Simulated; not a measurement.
A plane-wave DFT run (scalar-relativistic PAW potentials unless the input names others): input and command.

```yaml
crystal:
  lattice:
    - [0.0, 2.7350468812, 2.7350468812]
    - [2.7350468812, 0.0, 2.7350468812]
    - [2.7350468812, 2.7350468812, 0.0]
  atoms:
    - { symbol: Si, position: [0.75, 0.75, 0.75] }
    - { symbol: Si, position: [0.5, 0.5, 0.5] }
kpoints:
  mp_grid: { grid: [8, 8, 8] }
hamiltonian:
  xc: pbe
  pseudopotentials: { kind: nc, accuracy: standard }
scf:
  occupations: { method: gaussian, width: 0.02 }
  mixing: { algorithm: msr1, beta: 0.5, ndim: 16 }
output:
  forces: true
  eigenvalues: true
  stress: true
```

```bash
dft run input.yaml --threads 4 --pin off --max-ram 8192MiB --backend cpu --events-out ev --progress --plain --runs-dir out
```

Abridged log:
```
Basis set: ecut = 489.804952 eV, 965 PW (Γ), exchange–correlation on 60×60×60 points (8 copies of the dense FFT grid, shifted against one another)
Bands: 8, of which v1, the nominal top of the filled ones, is band 4 counted from 1 (3 counted from 0)
Symmetry: 48 space group operations
k-points: 29 of 512
SCF iter   1: F=—  HF=-230.434995 eV  |F-HF|=—  |Δ(HF+E_count)|=         —  Δρ=4.46e-2  dr2=7.43e-1  ethr=3.10e-3  ⟨swp⟩=6.4  Hψ=2100  notcnv=0
SCF iter   2: F=—  HF=-230.295163 eV  |F-HF|=—  |Δ(HF+E_count)|=   1.40e-1  Δρ=1.99e-2  dr2=1.30e-1  ethr=3.10e-3  ⟨swp⟩=1.9  Hψ=520  notcnv=0
SCF iter   3: F=—  HF=-230.274478 eV  |F-HF|=—  |Δ(HF+E_count)|=   2.07e-2  Δρ=1.40e-3  dr2=5.25e-4  ethr=1.62e-3  ⟨swp⟩=1.5  Hψ=255  notcnv=0
SCF iter   4: F=—  HF=-230.274959 eV  |F-HF|=—  |Δ(HF+E_count)|=   4.81e-4  Δρ=2.74e-4  dr2=1.72e-5  ethr=6.57e-6  ⟨swp⟩=2.0  Hψ=452  notcnv=0
SCF iter   5: F=—  HF=-230.274963 eV  |F-HF|=—  |Δ(HF+E_count)|=   4.92e-6  Δρ=2.75e-5  dr2=4.37e-7  ethr=2.15e-7  ⟨swp⟩=2.5  Hψ=337  notcnv=0
SCF iter   6: F=-230.274964 eV  HF=-230.274964 eV  |F-HF|=6.05e-9  |Δ(HF+E_count)|=   1.42e-7  Δρ=3.16e-6  dr2=5.72e-9  ethr=1.25e-9  ⟨swp⟩=5.9  Hψ=1256  notcnv=0
SCF 1 converged in 6 iterations: F = -230.274964 eV  dr2 = 5.72e-9
SCF converged after 6 iterations
Free energy (F): -230.274964 eV
Harris-Foulkes:  -230.274964 eV  (|F-HF|=6.05e-9)
Internal energy: -230.274964 eV  (E = F + TS)
E sigma→0 (E₀):  -230.274964 eV
Fermi energy:    6.329622 eV
--- Forces (eV/Å), atoms counted from 1 ---
  atom   1  Si     0.00000000     0.00000000     0.00000000
  atom   2  Si     0.00000000     0.00000000     0.00000000
--- Stress (GPa, compression-positive) ---
       -0.048245       0.000000       0.000000
        0.000000      -0.048245       0.000000
        0.000000       0.000000      -0.048245
  P = ⅓ Tr σ = -0.0482 GPa (-0.482 kbar)
```

Apart from outputs, empty bands and the relaxation, which only the reference makes, the input differs from a reference run on usual settings in scf.mixing.algorithm: not typed → "msr1"; scf.mixing.beta: not typed → 0.5; scf.mixing.ndim: not typed → 16; hamiltonian.pseudopotentials: not typed → {"kind": "nc", "accuracy": "standard"}; basis.ecutwfc: 420 → not typed. The reference, at the same geometry, ended its own course with pressure 0.01 GPa, largest force 0.000 eV/Å, gap on the mesh 0.65 eV. This run converged in 6 SCF iterations with a total energy on another zero, pressure -0.05 GPa, largest force 0.000 eV/Å, gap on the mesh 0.65 eV.

It took 0.94 s on 4 threads of Intel(R) Xeon(R) Processor @ 2.10GHz (Emerald Rapids), on a shared host, peak memory 0.29 GiB.